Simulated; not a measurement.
AgI:

```
CELL_PARAMETERS angstrom
0.00000 3.08450 3.08450
3.08450 0.00000 3.08450
3.08450 3.08450 0.00000
ATOMIC_POSITIONS crystal
I 0.50000 0.50000 0.50000
Ag 0.00000 0.00000 0.00000
```

Measurements of this composition are mostly on another form, of space group No. 229.

Below is the output of the program for this cell. Logs are shortened: lines on timing, memory, paths and dates and some standing lists are left out, and cuts for length are marked.

```text
Warning: RAYON_NUM_THREADS=1 ignored (pool sized by the plan → 1); use --threads N
I: projections on atomic orbitals take those of the free atom 1s2 2s2 2p6 3s2 3p6 3d10 4s2 4p6 4d10 5s2 5p5, of charge +0.00 (hamiltonian.pseudopotentials.projection_atoms)
Ag: projections on atomic orbitals take those of the free atom 1s2 2s2 2p6 3s2 3p6 3d10 4s2 4p6 4d10 5s1, of charge +0.00 (hamiltonian.pseudopotentials.projection_atoms)
LAPW: plane waves up to 7.178 Å⁻¹, error target 1.0e-3 eV per atom; small_component_spin mean_spin; Ag in spheres of 1.575 Å, 19 of its electrons in bands, Dirac shells []; I in spheres of 1.509 Å, 25 of its electrons in bands, Dirac shells [] (how accurate: hamiltonian.pseudopotentials.lapw.basis_error, Limitations)
Engine: dft, aarch64-unknown-linux-gnu
Pseudopotentials: kind: all_electron
Pseudopotential: I, LAPW, valence charge 25, lapw/all_electron/scalar/gaussian/I, Koelling and Harmon's equation, gaussian nucleus
Pseudopotential: Ag, LAPW, valence charge 19, lapw/all_electron/scalar/gaussian/Ag, Koelling and Harmon's equation, gaussian nucleus
Functional definition: PBEsol
  exchange = pbesol_x
  correlation = pbesol_c
Crystal: 2 atoms, lattice volume = 58.693 Å³
Basis set: ecut = 196.31430063247367 eV, 339 PW (Γ), exchange–correlation at level 2
Bands: 27, of which v1, the nominal top of the filled ones, is band 22 counted from 1 (21 counted from 0)
Symmetry: 48 space group operations
Space group: Fm-3m (ITA 225), of the structure as read, at distance tolerance 3.9e-5 Å
k-points: 29 of 512
Non-local potential: I, projectors of the file, none
Non-local potential: Ag, projectors of the file, none
Initial density: superposition of atomic densities (chi_scale 0.1, normalization cell, long waves kept (reshape's long-wave potential 0.00 eV rms))
Initial wavefunctions: plane waves of lowest kinetic energy (no species holds an atomic orbital)
Functional: x = pbesol(κ = 0.804, μ = 0.12345679012345678), c = pbesol(β = 0.046)
iter 1 solved again at ethr=2.58e-4 eV; its pass at ethr=1.00e-1 eV (dr2=1.13e-1 eV) is discarded
SCF iter   1: F=—  HF=-338149.626354 eV  |F-HF|=—  |Δ(HF+E_count)|=         —  Δρ=9.78e-3  dr2=1.14e-1  ethr=2.58e-4  ⟨swp⟩=3.0  Hψ=5185  notcnv=0
preconditioner: auto → none  [insulator: Δε(μ)=0.631 eV  Ē_g=9.872 eV  σ=0.050 eV  W_gap=0.99  n_scr=14 (ndim 8)  ℏωp=20.6 eV  f_vac=0.079  D(μ)=0.00/eV (n_scr^D=0)  ε∞_Penn≈5.3]
iter 2 solved again at ethr=9.74e-6 eV; its pass at ethr=2.58e-4 eV (dr2=4.28e-3 eV) is discarded
SCF iter   2: F=—  HF=-338149.558212 eV  |F-HF|=—  |Δ(HF+E_count)|=   6.81e-2  Δρ=2.66e-3  dr2=4.29e-3  ethr=9.74e-6  ⟨swp⟩=2.0  Hψ=4068  notcnv=0
SCF iter   3: F=—  HF=-338149.526820 eV  |F-HF|=—  |Δ(HF+E_count)|=   3.14e-2  Δρ=2.05e-3  dr2=2.53e-3  ethr=9.74e-6  ⟨swp⟩=3.0  Hψ=2490  notcnv=0
SCF iter   4: F=—  HF=-338149.526238 eV  |F-HF|=—  |Δ(HF+E_count)|=   5.81e-4  Δρ=4.80e-4  dr2=1.05e-4  ethr=5.76e-6  ⟨swp⟩=2.0  Hψ=2264  notcnv=0
SCF iter   5: F=—  HF=-338149.526284 eV  |F-HF|=—  |Δ(HF+E_count)|=   4.58e-5  Δρ=6.80e-5  dr2=1.97e-6  ethr=2.39e-7  ⟨swp⟩=2.0  Hψ=2264  notcnv=0
SCF iter   6: F=—  HF=-338149.526285 eV  |F-HF|=—  |Δ(HF+E_count)|=   4.74e-7  Δρ=1.40e-5  dr2=1.27e-7  ethr=4.48e-9  ⟨swp⟩=2.2  Hψ=2272  notcnv=0
SCF iter   7: F=-338149.526285 eV  HF=-338149.526285 eV  |F-HF|=6.40e-10  |Δ(HF+E_count)|=   4.34e-8  Δρ=1.25e-6  dr2=6.88e-10  ethr=2.88e-10  ⟨swp⟩=2.8  Hψ=2303  notcnv=0
SCF 1 converged in 7 iterations: F = -338149.526285 eV  dr2 = 6.88e-10
SCF converged after 7 iterations
Free energy (F): -338149.526285 eV
Harris-Foulkes:  -338149.526285 eV  (|F-HF|=6.40e-10)
Internal energy: -338149.526243 eV  (E = F + TS)
E sigma→0 (E₀):  -338149.526264 eV
Entropy (-TS):   -0.000042 eV (-0.021 meV/atom)
Fermi energy:    10.563335 eV
--- Per-component energies (eV) ---
  E_band       = -1650.710668
  E_kinetic    = 356002.730581
  E_xc         = -8855.721670
  E_electrostatic = -685296.535154  (all electrons and nuclei)
  E_smearing   = -0.000042  (= −TS)
  E_closure    = 0.000000  (closes the sum)
  E_atoms      = -338144.261270  (free atoms, spherical and without spin; not in F)
  Σ components = -338149.526285   (vs F -338149.526285, Δ=0.00e0)
  Basis errors (estimates in eV, not in F): energy 3.5e-4 per atom: plane waves 3.3e-4 (1.8e-4 summed), levels above the bands 3.6e-75, relativity 9.4e-9, radial functions 1.5e-5, core shells 3.8e-8; eigenvalues (radial functions only) 1.9e-6; not estimated: angular momenta, meshes, grids; target (lapw.basis_error) 1.0e-3; muffin-tin radii Ag 1.575 Å, I 1.509 Å
--- Forces (eV/Å), atoms counted from 1 ---
  atom   1  I     -0.00000000    -0.00000000     0.00000000
  atom   2  Ag     0.00000000     0.00000000     0.00000000
  max |Σ_I F_I| component: 6.57e-31 eV/Å
--- Stress (GPa, compression-positive) ---
       -3.317252       0.000000      -0.000000
        0.000000      -3.317252       0.000000
       -0.000000       0.000000      -3.317252
  P = ⅓ Tr σ = -3.3173 GPa (-33.173 kbar)
--- Band table (eV; the first three rows and the last of 29) ---
  k-point 0: bands = ["-164.4688", "-111.5320", "-111.5320", "-111.5320", "-80.1903", "-43.7329", "-43.7329", "-43.7329", "-34.4413", "-34.4413", "-34.4405", "-34.4405", "-34.4405", "-2.6257", "7.0875", "7.0875", "7.1327", "7.1327", "7.1327", "8.9151", "8.9151", "8.9151", "11.0417", "18.3407", "18.3407", "18.3407", "19.3165"]
  k-point 1: bands = ["-164.4688", "-111.5320", "-111.5320", "-111.5320", "-80.1903", "-43.7330", "-43.7329", "-43.7329", "-34.4413", "-34.4413", "-34.4405", "-34.4404", "-34.4404", "-2.5537", "6.9118", "6.9118", "7.0201", "7.1576", "7.1576", "8.2162", "9.1472", "9.1472", "11.9186", "17.2134", "17.9556", "17.9556", "19.0405"]
  k-point 2: bands = ["-164.4688", "-111.5320", "-111.5320", "-111.5320", "-80.1903", "-43.7332", "-43.7330", "-43.7330", "-34.4413", "-34.4413", "-34.4404", "-34.4403", "-34.4403", "-2.3689", "6.3886", "6.5832", "6.5832", "7.2288", "7.2288", "7.6914", "9.6148", "9.6148", "13.1058", "16.1745", "16.7779", "16.7779", "19.0360"]
  k-point 28: bands = ["-164.4688", "-111.5320", "-111.5320", "-111.5320", "-80.1903", "-43.7332", "-43.7332", "-43.7331", "-34.4414", "-34.4411", "-34.4403", "-34.4403", "-34.4400", "-1.9830", "6.2388", "6.5491", "6.5491", "7.4129", "7.4753", "7.7166", "7.7166", "8.3098", "13.2126", "16.0713", "17.1034", "17.1034", "21.2788"]
--- Löwdin populations: 2 sites ---
  site symbol       q [e]
     0      I     53.3404
     1     Ag     46.5554
  spilling = 0.001042 (of n_electrons = 100.000000)
```

**Question.** Write the input and the command behind it.

**Answer.** Single point with PBEsol, no spin polarisation. The files as run (others can give the same):

input.yaml
```yaml
crystal:
  lattice:
    - [0.0, 3.0845, 3.0845]
    - [3.0845, 0.0, 3.0845]
    - [3.0845, 3.0845, 0.0]
  atoms:
    - { symbol: I, position: [0.5, 0.5, 0.5] }
    - { symbol: Ag, position: [0.0, 0.0, 0.0] }
kpoints:
  mp_grid: { grid: [8, 8, 8] }
scf:
  occupations: { method: fermi_dirac, width: 0.05 }
hamiltonian:
  xc: pbesol
  pseudopotentials: { kind: all_electron, lapw: { basis_error: 0.001 } }
output:
  forces: true
  stress: true
  eigenvalues: true
  populations: true
```

Potentials or basis: all-electron LAPW, scalar-relativistic.
The run is started by
```sh
$ dft run input.yaml --threads 1 --pin off --max-ram 3072MiB --backend cpu --events-out ev --progress --plain --runs-dir out
```

Caveat: spin-orbit coupling is left out, which moves the levels of the heavy elements.

Cost: the PBEsol single point behind this (2 atoms in its input) took 7.5 s on one thread of Arm Neoverse V2, with a peak memory of 0.29 GiB. The host was shared with other jobs. The program was a development build.
